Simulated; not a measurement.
# SnP: a closer look at a trial structure, part 2 of 3

This session takes a relaxed cell of SnP and sets out to compute bands, density of states and charges, tighten the relaxation, test it by its phonons and get its elastic tensor.

DFT PBE, scalar-relativistic, plane waves, PAW.

### 4 A stricter relaxation, on the response runs' mesh and smearing

input.yaml

```yaml
crystal:
  lattice:
    - [-1.9318769034, 1.9318769034, 3.05624671]
    - [1.9318769034, -1.9318769034, 3.05624671]
    - [1.9318769034, 1.9318769034, -3.05624671]
  atoms:
    - { symbol: Sn, position: [-0.0015835642, -0.0015835642, 0.0] }
    - { symbol: P, position: [0.4295835642, 0.4295835642, 0.0] }
basis:
  ecutwfc: 420
kpoints:
  mp_grid: { grid: [20, 20, 20] }
hamiltonian:
  xc: pbe
scf:
  occupations: { method: fermi_dirac, width: 0.15 }
output:
  forces: true
  stress: true
  eigenvalues: true
relax:
  adjacent_minimum: "off"
  f_tol: 0.001
  max_steps: 60
  cell: { stress_tol: 0.01 }
```

Started as:

```bash
> dft run input.yaml --threads 1 --pin off --max-ram 2560MiB --backend cpu --events-out ev --progress --plain --runs-dir out
```

What it wrote:

```text
Warning: RAYON_NUM_THREADS=1 ignored (pool sized by the plan → 1); use --threads N
Engine: dft, x86_64-unknown-linux-gnu
Pseudopotentials: kind: paw
Pseudopotential: Sn, paw, valence charge 14, recommended cutoff 420 eV (normal), Sn.paw
Pseudopotential: P, paw, valence charge 5, recommended cutoff 420 eV (normal), P.paw
Functional definition: PBE
  parameter kappa = 0.804
  parameter beta = 0.06672455060314922
  exchange = pbe_x(kappa = kappa, mu = beta*pi^2/3)
  correlation = pbe_c(beta = beta)
Crystal: 2 atoms, lattice volume = 45.625 Å³
Basis set: ecut = 420 eV, 919 PW (Γ), exchange–correlation on 60×60×60 points (8 copies of the dense FFT grid, shifted against one another)
Bands: 14, of which v1, the nominal top of the filled ones, is band 10 counted from 1 (9 counted from 0)
Symmetry: 8 space group operations
Space group: I4mm (ITA 107), of the structure as read, at distance tolerance 3.6e-5 Å
k-points: 641 of 8000 (time reversal used)
Non-local potential: Sn, projectors of the file, l = 0: 2, l = 1: 2, l = 2: 2, l = 3: 2
Non-local potential: P, projectors of the file, l = 0: 2, l = 1: 2, l = 2: 2
PAW form: soft (Blöchl's): semilocal exchange-correlation on the pseudo side does not see the compensation charge
PAW one-centre angular grid: Sn, 590 points (default); XC on 64 Gauss nodes
PAW one-centre angular grid: P, 110 points (default); XC on 64 Gauss nodes
Initial density: superposition of atomic densities (neutral atoms: chi_scale 0, normalization atom), corrected by the library's trained network
Initial wavefunctions: pseudopotential atomic-orbital guess
Functional: x = pbe(κ = 0.804, μ = 0.2195149727645171), c = pbe(β = 0.06672455060314922)
SCF iter   1: F=—  HF=-6779.958849 eV  |F-HF|=—  |Δ(HF+E_count)|=         —  Δρ=1.53e-3  dr2=1.03e-3  ethr=1.77e-3  ⟨swp⟩=5.7  Hψ=53890  notcnv=0
preconditioner: auto → Kerker (q_TF=auto, 2.358 Å⁻¹)  [metal: Δε(μ)=0.021 eV  Ē_g=18.256 eV  σ=0.150 eV  W_gap=0.03  n_scr=14 (ndim 8)  ℏωp=24.0 eV  f_vac=0.000  D(μ)=0.54/eV (n_scr^D=0)]
SCF iter   2: F=—  HF=-6779.958241 eV  |F-HF|=—  |Δ(HF+E_count)|=   6.08e-4  Δρ=8.20e-4  dr2=2.97e-4  ethr=5.41e-6  ⟨swp⟩=2.5  Hψ=20791  notcnv=0
SCF iter   3: F=—  HF=-6779.958229 eV  |F-HF|=—  |Δ(HF+E_count)|=   1.13e-5  Δρ=3.41e-4  dr2=5.29e-5  ethr=1.57e-6  ⟨swp⟩=2.0  Hψ=15156  notcnv=0
SCF iter   4: F=—  HF=-6779.958242 eV  |F-HF|=—  |Δ(HF+E_count)|=   1.24e-5  Δρ=1.25e-4  dr2=5.10e-6  ethr=2.79e-7  ⟨swp⟩=2.1  Hψ=11135  notcnv=0
SCF iter   5: F=—  HF=-6779.958241 eV  |F-HF|=—  |Δ(HF+E_count)|=   9.79e-7  Δρ=1.62e-5  dr2=1.31e-7  ethr=2.69e-8  ⟨swp⟩=2.0  Hψ=15214  notcnv=0
SCF iter   6: F=-6779.958241 eV  HF=-6779.958241 eV  |F-HF|=1.19e-8  |Δ(HF+E_count)|=   8.71e-8  Δρ=7.91e-6  dr2=1.88e-8  ethr=5.26e-10  ⟨swp⟩=7.4  Hψ=45107  notcnv=0
SCF 1 converged in 6 iterations: F = -6779.958241 eV  dr2 = 1.88e-8
relax step   1: F+E_penalty+E_count = -6779.95824084 eV  Δ(F+E_penalty+E_count) = +0.000e0 eV  max|allowed force component| = 1.030e-3 eV/Å  Δτ_max = 0.0000 Å  P = +0.115 GPa  Ω = 45.625 Å³  (6 SCF iters, dr2 threshold 1.00e-7 eV, accepted)
Crystal: 2 atoms, lattice volume = 45.721 Å³
Initial density: handed on by an earlier stage of this run
Initial wavefunctions: those handed on with the density
iter 1 solved again at ethr=8.30e-8 eV; its pass at ethr=3.10e-3 eV (dr2=1.58e-5 eV) is discarded
SCF iter   1: F=—  HF=-6779.958282 eV  |F-HF|=—  |Δ(HF+E_count)|=         —  Δρ=2.03e-4  dr2=2.28e-5  ethr=8.30e-8  ⟨swp⟩=3.6  Hψ=67912  notcnv=0
preconditioner: auto → Kerker (q_TF=auto, 2.357 Å⁻¹)  [metal: Δε(μ)=0.018 eV  Ē_g=18.235 eV  σ=0.150 eV  W_gap=0.03  n_scr=14 (ndim 8)  ℏωp=23.9 eV  f_vac=0.000  D(μ)=0.55/eV (n_scr^D=0)]
SCF iter   2: F=—  HF=-6779.958278 eV  |F-HF|=—  |Δ(HF+E_count)|=   3.79e-6  Δρ=1.27e-4  dr2=9.95e-6  ethr=8.30e-8  ⟨swp⟩=1.0  Hψ=8974  notcnv=0
SCF iter   3: F=—  HF=-6779.958276 eV  |F-HF|=—  |Δ(HF+E_count)|=   2.54e-6  Δρ=2.23e-5  dr2=3.24e-7  ethr=5.24e-8  ⟨swp⟩=2.2  Hψ=11672  notcnv=0
SCF iter   4: F=-6779.958276 eV  HF=-6779.958276 eV  |F-HF|=9.94e-9  |Δ(HF+E_count)|=   5.41e-8  Δρ=6.95e-6  dr2=2.65e-8  ethr=5.05e-10  ⟨swp⟩=7.2  Hψ=43152  notcnv=0
SCF 2 converged in 4 iterations: F = -6779.958276 eV  dr2 = 2.65e-8
relax step   2: F+E_penalty+E_count = -6779.95827588 eV  Δ(F+E_penalty+E_count) = -3.504e-5 eV  max|allowed force component| = 9.440e-4 eV/Å  Δτ_max = 0.0020 Å  P = -0.091 GPa  Ω = 45.721 Å³  energy of the carried Pulay correction = -2.257e-5 eV  (4 SCF iters, dr2 threshold 9.59e-8 eV, accepted)
Crystal: 2 atoms, lattice volume = 45.660 Å³
iter 1 solved again at ethr=7.53e-9 eV; its pass at ethr=3.10e-3 eV (dr2=1.43e-6 eV) is discarded
SCF iter   1: F=—  HF=-6779.958311 eV  |F-HF|=—  |Δ(HF+E_count)|=         —  Δρ=5.42e-5  dr2=1.90e-6  ethr=7.53e-9  ⟨swp⟩=3.2  Hψ=64356  notcnv=0
preconditioner: auto → Kerker (q_TF=auto, 2.357 Å⁻¹)  [metal: Δε(μ)=0.020 eV  Ē_g=18.241 eV  σ=0.150 eV  W_gap=0.03  n_scr=14 (ndim 8)  ℏωp=24.0 eV  f_vac=0.000  D(μ)=0.55/eV (n_scr^D=0)]
SCF iter   2: F=—  HF=-6779.958311 eV  |F-HF|=—  |Δ(HF+E_count)|=   3.01e-7  Δρ=3.20e-5  dr2=6.13e-7  ethr=7.53e-9  ⟨swp⟩=1.0  Hψ=8974  notcnv=0
SCF iter   3: F=-6779.958311 eV  HF=-6779.958311 eV  |F-HF|=5.57e-9  |Δ(HF+E_count)|=   8.35e-8  Δρ=6.43e-6  dr2=2.30e-8  ethr=1.85e-10  ⟨swp⟩=5.2  Hψ=46693  notcnv=0
SCF 3 converged in 3 iterations: F = -6779.958311 eV  dr2 = 2.30e-8
relax step   3: F+E_penalty+E_count = -6779.95831053 eV  Δ(F+E_penalty+E_count) = -3.465e-5 eV  max|allowed force component| = 2.045e-5 eV/Å  Δτ_max = 0.0002 Å  P = -0.001 GPa  Ω = 45.660 Å³  energy of the carried Pulay correction = -8.177e-6 eV  (3 SCF iters, dr2 threshold 3.51e-8 eV, accepted)
Initial wavefunctions: pseudopotential atomic-orbital guess (no wavefunctions were taken with the density)
iter 1 solved again at ethr=4.96e-7 eV; its pass at ethr=3.10e-3 eV (dr2=9.42e-5 eV) is discarded
SCF iter   1: F=—  HF=-6779.958318 eV  |F-HF|=—  |Δ(HF+E_count)|=         —  Δρ=7.70e-6  dr2=2.50e-8  ethr=4.96e-7  ⟨swp⟩=3.2  Hψ=78666  notcnv=0
eigensolver tolerance schedule: the retry pair's looser diagonalisation over-reported the residual by 3772.04 of it (diagonalisation noise at 1.52 of the residual, at the tolerance the schedule requests for it); recorded, not acted on — ethr = c·dr2/N_el stays at c = 1.0e-1
preconditioner: auto → Kerker (q_TF=auto, 2.357 Å⁻¹)  [metal: Δε(μ)=0.019 eV  Ē_g=18.241 eV  σ=0.150 eV  W_gap=0.03  n_scr=14 (ndim 8)  ℏωp=24.0 eV  f_vac=0.000  D(μ)=0.55/eV (n_scr^D=0)]
SCF iter   2: F=—  HF=-6779.958318 eV  |F-HF|=—  |Δ(HF+E_count)|=   2.04e-8  Δρ=4.83e-6  dr2=1.33e-8  ethr=1.31e-10  ⟨swp⟩=3.7  Hψ=21648  notcnv=0
SCF iter   3: F=—  HF=-6779.958318 eV  |F-HF|=—  |Δ(HF+E_count)|=   4.14e-9  Δρ=2.53e-6  dr2=4.15e-9  ethr=7.01e-11  ⟨swp⟩=2.1  Hψ=15092  notcnv=0
SCF iter   4: F=—  HF=-6779.958318 eV  |F-HF|=—  |Δ(HF+E_count)|=   1.90e-9  Δρ=1.05e-6  dr2=2.47e-10  ethr=2.18e-11  ⟨swp⟩=2.0  Hψ=11921  notcnv=0
SCF iter   5: F=—  HF=-6779.958318 eV  |F-HF|=—  |Δ(HF+E_count)|=  1.55e-11  Δρ=3.45e-7  dr2=2.66e-11  ethr=1.30e-12  ⟨swp⟩=2.1  Hψ=15080  notcnv=0
SCF iter   6: F=—  HF=-6779.958318 eV  |F-HF|=—  |Δ(HF+E_count)|=  3.64e-12  Δρ=5.98e-8  dr2=8.95e-13  ethr=1.40e-13 (applied; sched 1.00e-12)  ⟨swp⟩=2.0  Hψ=16622  notcnv=0
SCF iter   7: F=-6779.958318 eV  HF=-6779.958318 eV  |F-HF|=3.64e-12  |Δ(HF+E_count)|=  2.73e-12  Δρ=1.95e-8  dr2=9.24e-14  ethr=1.00e-12  ⟨swp⟩=5.5  Hψ=35814  notcnv=0
SCF 4 converged in 7 iterations: F = -6779.958318 eV  dr2 = 9.24e-14
relax step   4: F+E_penalty+E_count = -6779.95831793 eV  Δ(F+E_penalty+E_count) = -7.397e-6 eV  max|allowed force component| = 1.844e-7 eV/Å  Δτ_max = 0.0000 Å  P = -0.001 GPa  Ω = 45.660 Å³  stress off target by 1.93e-3 GPa  SCF on the basis re-selected at this cell (its energy is not comparable with the rows above)  (7 SCF iters)
basis re-selected at this cell: Δ(F+E_penalty+E_count) = -7.397e-6 eV, ΔP = -0.000 GPa vs the last step (what re-selecting the basis moved, of the pressure what is left beyond the Pulay correction that the steps carried, after the strain that the cell walked since its last selection, with what the two solves' SCF thresholds leave and, on support functions, any second-order correction that the steps lacked; it is no measure of the basis error at this ecutwfc). This SCF's stress stands 1.93e-3 GPa from its target on what of the cell is left free (relax.cell.stress_tol is 1.00e-2 GPa) and its largest allowed force component is 1.84e-7 eV/Å (relax.f_tol is 1.00e-3 eV/Å): within both
SCF converged after 7 iterations
Free energy (F): -6779.958318 eV
Harris-Foulkes:  -6779.958318 eV  (|F-HF|=3.64e-12)
Internal energy: -6779.916694 eV  (E = F + TS)
E sigma→0 (E₀):  -6779.937506 eV
Entropy (-TS):   -0.041624 eV (-20.812 meV/atom)
Fermi energy:    9.451869 eV
--- Per-component energies (eV) ---
  E_band       = -83.955552
  E_kinetic    = 255.572660
  E_local      = -1010.594394  (includes V_loc(G=0)·N_el)
  E_nonlocal   = 1.795104
  E_hartree    = 594.618269
  E_xc         = -443.390037
  E_vxc        = -156.031793  (∫ρ·V_xc dr)
  E_paw        = -4706.416824  (= ΣΔE_a)
  E_vpaw       = -363.933657  (= ΣTr[D̂ρ^β])
  E_aug_tail   = 0.000003  (compensation charges beyond the density's cutoff)
  E_ewald      = -1471.501474
  E_smearing   = -0.041624  (= −TS)
  E_closure    = 0.000000  (closes the sum)
  Σ components = -6779.958318   (vs F -6779.958318, Δ=0.00e0)
--- Forces (eV/Å), atoms counted from 1 ---
  atom   1  Sn    -0.00000000     0.00000000     0.00000018
  atom   2  P      0.00000000    -0.00000000    -0.00000019
  max |Σ_I F_I| component: 2.03e-9 eV/Å
--- Stress (GPa, compression-positive) ---
       -0.000778       0.000000      -0.000000
        0.000000      -0.000778      -0.000000
       -0.000000      -0.000000      -0.001928
  P = ⅓ Tr σ = -0.0012 GPa (-0.012 kbar)
--- Band table (eV; the first three rows and the last of 641) ---
  k-point 0: bands = ["-12.1120", "-12.1059", "-12.0943", "-12.0856", "-12.0856", "-3.4299", "7.3358", "7.9796", "7.9796", "8.4753", "13.2722", "14.1865", "14.1865", "14.7144"]
  k-point 1: bands = ["-12.1115", "-12.1046", "-12.0952", "-12.0860", "-12.0850", "-3.3857", "6.7251", "7.8922", "8.3952", "8.6730", "13.2094", "14.0153", "14.1735", "14.8788"]
  k-point 2: bands = ["-12.1103", "-12.1006", "-12.0977", "-12.0872", "-12.0832", "-3.2533", "5.9655", "7.6533", "8.1795", "9.6469", "13.0500", "13.6658", "13.7875", "15.1954"]
  k-point 640: bands = ["-12.1443", "-12.1158", "-12.0851", "-12.0568", "-12.0568", "-1.1950", "2.5546", "6.1064", "6.4055", "6.4055", "12.3810", "17.1384", "17.2088", "17.2088"]
--- Relaxed structure (3 steps of the walk, 3 accepted, 1 SCFs on fresh bases) ---
  F+E_penalty+E_count = -6779.95831793 eV   max|allowed force component| = 1.844e-7 eV/Å   (the final SCF, on the basis selected at the relaxed cell)
  cell:  # Å, volume = 45.6600 Å³
    - [-1.9341448396890986, 1.9341448396890986, 3.0513943490744015]
    - [1.9341448396890986, -1.9341448396890986, 3.0513943490744015]
    - [1.9341448396890986, 1.9341448396890986, -3.0513943490744015]
  atoms:
    - { symbol: Sn, position: [-0.0019404834418258363, -0.0019404834418258363, -3.331557639686118e-34] }
    - { symbol: P, position: [0.42994048344182567, 0.42994048344182567, -3.958728350847283e-34] }
```

It took 3.7 min on 1 thread of Intel Xeon at 2.70GHz, shared host; peak memory 0.81 GiB.

The steps of the relaxation:

| step | E - E(step 1) (eV/cell) | largest force component (eV/Å) | pressure (GPa) | volume (Å³) |
| --- | --- | --- | --- | --- |
| 1 | 0.0000 | 0.0010 | 0.11 | 45.63 |
| 2 | 0.0000 | 0.0009 | -0.09 | 45.72 |
| 3 | -0.0001 | 0.0000 | 0.00 | 45.66 |
| 4 | -0.0001 | 0.0000 | 0.00 | 45.66 |

Step 1 is the start. Step 4 repeats the geometry before it on a plane-wave basis chosen anew for that cell, so its energy need not be comparable with the rows above.

Lengths and angles in the start's conventional setting:

|  | before | after | change |
| --- | --- | --- | --- |
| a (Å) | 3.864 | 3.868 | +0.1 % |
| b (Å) | 3.864 | 3.868 | +0.1 % |
| c (Å) | 6.112 | 6.103 | -0.2 % |
| volume (Å³/atom) | 22.81 | 22.83 | +0.1 % |
| shortest distance (Å) | 2.636 | 2.636 | 0.0 % |
| space group (0.01 Å) | I4mm | I4mm | same |

Forces and stress were held to the start's 8 operations: a distortion of lower symmetry was not tested.

### 5 Linear response at Γ

input.yaml

```yaml
crystal:
  lattice:
    - [-1.9341448397, 1.9341448397, 3.0513943491]
    - [1.9341448397, -1.9341448397, 3.0513943491]
    - [1.9341448397, 1.9341448397, -3.0513943491]
  atoms:
    - { symbol: Sn, position: [-0.0019404834, -0.0019404834, 0.0] }
    - { symbol: P, position: [0.4299404834, 0.4299404834, 0.0] }
basis:
  ecutwfc: 420
kpoints:
  mp_grid: { grid: [20, 20, 20] }
hamiltonian:
  xc: pbe
scf:
  occupations: { method: fermi_dirac, width: 0.15 }
output:
  eigenvalues: true
phonons:
  method: dfpt
  eigenvectors: true
```

Started as:

```bash
> dft run input.yaml --threads 1 --pin off --max-ram 2560MiB --backend cpu --events-out ev --progress --plain --runs-dir out
```

What it wrote:

```text
Warning: RAYON_NUM_THREADS=1 ignored (pool sized by the plan → 1); use --threads N
zone centre: on kpoints.mp_grid the ground state, and the responses unless they are solved on pairs of k-points, stand on 1166 of the mesh's 8000 k-points, reduced under 4 symmetry operations, with k and −k counted as one. Each operation leaves every solved displacement unchanged or reverses it
[... 9 set-up lines as earlier in the session ...]
Crystal: 2 atoms, lattice volume = 45.660 Å³
Basis set: ecut = 420 eV, 919 PW (Γ), exchange–correlation on 60×60×60 points (8 copies of the dense FFT grid, shifted against one another)
Bands: 14, of which v1, the nominal top of the filled ones, is band 10 counted from 1 (9 counted from 0)
[... 1 set-up line as earlier in the session ...]
k-points: 1166 of 8000 (irreducible under 4 space group operations, time reversal used)
[... 8 set-up lines as earlier in the session ...]
SCF iter   1: F=—  HF=-6779.958930 eV  |F-HF|=—  |Δ(HF+E_count)|=         —  Δρ=1.53e-3  dr2=1.03e-3  ethr=1.77e-3  ⟨swp⟩=5.7  Hψ=97976  notcnv=0
preconditioner: auto → Kerker (q_TF=auto, 2.357 Å⁻¹)  [metal: Δε(μ)=0.014 eV  Ē_g=18.250 eV  σ=0.150 eV  W_gap=0.02  n_scr=14 (ndim 8)  ℏωp=24.0 eV  f_vac=0.000  D(μ)=0.55/eV (n_scr^D=0)]
SCF iter   2: F=—  HF=-6779.958318 eV  |F-HF|=—  |Δ(HF+E_count)|=   6.11e-4  Δρ=8.17e-4  dr2=2.98e-4  ethr=5.42e-6  ⟨swp⟩=2.5  Hψ=37812  notcnv=0
SCF iter   3: F=—  HF=-6779.958306 eV  |F-HF|=—  |Δ(HF+E_count)|=   1.21e-5  Δρ=3.41e-4  dr2=5.33e-5  ethr=1.57e-6  ⟨swp⟩=2.1  Hψ=27550  notcnv=0
SCF iter   4: F=—  HF=-6779.958319 eV  |F-HF|=—  |Δ(HF+E_count)|=   1.26e-5  Δρ=1.25e-4  dr2=5.09e-6  ethr=2.80e-7  ⟨swp⟩=2.1  Hψ=20198  notcnv=0
SCF iter   5: F=—  HF=-6779.958318 eV  |F-HF|=—  |Δ(HF+E_count)|=   6.64e-7  Δρ=1.64e-5  dr2=1.34e-7  ethr=2.68e-8  ⟨swp⟩=2.0  Hψ=27682  notcnv=0
SCF iter   6: F=—  HF=-6779.958318 eV  |F-HF|=—  |Δ(HF+E_count)|=   1.05e-7  Δρ=8.06e-6  dr2=1.99e-8  ethr=7.06e-10  ⟨swp⟩=2.8  Hψ=29219  notcnv=0
SCF iter   7: F=—  HF=-6779.958318 eV  |F-HF|=—  |Δ(HF+E_count)|=   2.25e-9  Δρ=3.41e-6  dr2=4.07e-9  ethr=1.05e-10  ⟨swp⟩=2.4  Hψ=25626  notcnv=0
SCF iter   8: F=—  HF=-6779.958318 eV  |F-HF|=—  |Δ(HF+E_count)|=   1.28e-9  Δρ=9.76e-7  dr2=3.61e-10  ethr=2.14e-11  ⟨swp⟩=2.3  Hψ=27082  notcnv=0
SCF iter   9: F=-6779.958318 eV  HF=-6779.958318 eV  |F-HF|=1.82e-12  |Δ(HF+E_count)|=  1.66e-10  Δρ=1.29e-7  dr2=4.56e-12  ethr=1.00e-12  ⟨swp⟩=7.6  Hψ=110974  notcnv=0
SCF 1 converged in 9 iterations: F = -6779.958318 eV  dr2 = 4.56e-12
  Residual-converged pass: ⟨swp⟩=1.1  Hψ=21066  notcnv=0  max |occ|·‖R‖ = 7.1e-9 eV (tolerance 1.0e-8 eV)  dr2=4.56e-12  dr2_onsite=1.50e-12  max |Δocc| = 3.2e-11
DFPT response loops at Γ: preconditioner auto → Kerker (q_TF=auto, 2.357 Å⁻¹) (partly filled bands, converged f_vac=0.000); β = 1.00, the filter's whole step (`scf.mixing.beta` (0.50) is not read by the response loops under this deck's `scf.mixing.preconditioner`; to damp them name `kerker` or `kerker_dos`, under which they read `scf.mixing.beta`, and type it under 1.00, their step now; both keys bind the ground state too); Broyden in place of MSR1
the response loops of the zone centre start from zero, take more passes and end by a threshold: the memory limit or budget leaves too little room for the subspace of the ground state's own states beside the solves, or none could be made (phonons.method)
SCF converged after 9 iterations
Free energy (F): -6779.958318 eV
Harris-Foulkes:  -6779.958318 eV  (|F-HF|=1.82e-12)
Internal energy: -6779.916694 eV  (E = F + TS)
E sigma→0 (E₀):  -6779.937506 eV
Entropy (-TS):   -0.041624 eV (-20.812 meV/atom)
Fermi energy:    9.451869 eV
--- Per-component energies (eV) ---
  E_band       = -83.955550
  E_kinetic    = 255.572654
  E_local      = -1010.594401  (includes V_loc(G=0)·N_el)
  E_nonlocal   = 1.795110
  E_hartree    = 594.618279
  E_xc         = -443.390035
  E_vxc        = -156.031791  (∫ρ·V_xc dr)
  E_paw        = -4706.416830  (= ΣΔE_a)
  E_vpaw       = -363.933668  (= ΣTr[D̂ρ^β])
  E_aug_tail   = 0.000003  (compensation charges beyond the density's cutoff)
  E_ewald      = -1471.501474
  E_smearing   = -0.041624  (= −TS)
  E_closure    = 0.000000  (closes the sum)
  Σ components = -6779.958318   (vs F -6779.958318, Δ=0.00e0)
--- Band table (eV; the first three rows and the last of 1166) ---
  k-point 0: bands = ["-12.1120", "-12.1059", "-12.0943", "-12.0856", "-12.0856", "-3.4299", "7.3358", "7.9796", "7.9796", "8.4753", "13.2722", "14.1865", "14.1865", "14.7144"]
  k-point 1: bands = ["-12.1115", "-12.1046", "-12.0952", "-12.0860", "-12.0850", "-3.3857", "6.7251", "7.8922", "8.3952", "8.6730", "13.2094", "14.0153", "14.1735", "14.8788"]
  k-point 2: bands = ["-12.1103", "-12.1006", "-12.0977", "-12.0872", "-12.0832", "-3.2533", "5.9655", "7.6533", "8.1795", "9.6469", "13.0500", "13.6658", "13.7875", "15.1954"]
  k-point 1165: bands = ["-12.1443", "-12.1158", "-12.0851", "-12.0568", "-12.0568", "-1.1950", "2.5546", "6.1064", "6.4055", "6.4055", "12.3810", "17.1384", "17.2088", "17.2088"]
--- Phonons (Γ-DFPT): 4 representative perturbations + reference, on 1166 of 8000 k-points (Σ response iterations 28) ---
  k mesh reduced under 4 symmetry operations, with k and −k counted as one. Each operation leaves every solved displacement unchanged or reverses it
  ASR residual: 2.264e-4 → 0.000e0 eV/Å²; symmetrization residual: 2.183e-5 eV/Å²
  ASR residual per site (eV/Å²): 2.26e-4 6.54e-5
  Γ frequencies (cm⁻¹): 0.00 0.00 0.00 186.93 186.93 232.66
  non-analytic LO–TO correction: not included (Born effective charges unavailable; polar crystals: no LO–TO splitting at Γ)
```

Run time: 9.7 min. Hardware: 1 thread of Intel Xeon at 2.70GHz, shared host; peak memory 2 GiB.

Optical levels at the zone centre, without the three acoustic modes (i: imaginary):

```tsv
cm⁻¹	modes
187	2
233	1
```

Displacements in the lowest optical mode (187 cm⁻¹), eigenvector over the root of the mass, scaled so that the longest move is 1. It is one member of a degenerate level, so its direction within the level is arbitrary.

```tsv
atom	x	y	z
Sn1	0.00	0.26	0.00
P2	0.00	-1.00	0.00
```

Displacements in the highest mode (233 cm⁻¹), eigenvector over the root of the mass, scaled so that the longest move is 1.

```tsv
atom	x	y	z
Sn1	0.00	0.00	0.26
P2	0.00	0.00	-1.00
```

(Part 2 of 3 ends here.)
